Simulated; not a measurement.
## Ga, one cell by several methods

```xyz
2
Lattice="2.7409 0.0000 0.0000 0.0000 3.2373 0.0000 -1.3253 0.0000 3.9363" Properties=species:S:1:pos:R:3 pbc="T T T"
Ga    2.0674    0.8093    0.9047
Ga   -0.6518    2.4279    3.0316
```

Atoms are numbered in the order listed.

Structure from Materials Project entry mp-10021 (possibly hypothetical), not relaxed further. The listed cell was then made from it by scaling, straining or moving an atom.

All numbers are computed: DFT, r2SCAN, PAW with the program's default frozen-core files, scalar-relativistic; DFT, r2SCAN, all-electron LAPW, scalar-relativistic.

For PAW: a Γ-centred 15×12×10 k mesh, Fermi–Dirac smearing of 0.05 eV, cutoff 500 eV, no spin polarisation; the PAW files were made with PBE, and the program remakes their frozen cores for this functional. LAPW targets a basis error of 1 meV/atom. The runs share mesh, smearing and spin set-up. Plane-wave (PAW) pressures include the program's estimate of the Pulay term.

Stress and pressure are positive in compression.

The cell's volume is scaled by 0.96.

| quantity | PAW | LAPW |
| --- | --- | --- |
| pressure (GPa) | 2.51 | 2.50 |
| stress xx (GPa) | 1.94 | 1.93 |
| stress yy (GPa) | 2.90 | 2.90 |
| stress zz (GPa) | 2.69 | 2.68 |
| stress xz (GPa) | -0.73 | -0.73 |
| force on Ga1, z (eV/Å) | 0.063 | 0.064 |

PAW's pressure differs from the LAPW value by about 0.01 GPa or less.

Cost: of two timed runs behind this (inputs of 2 atoms), the shorter needed 30 s of wall time and the longer 2 min, on one thread (processor not recorded). The program was a development build.
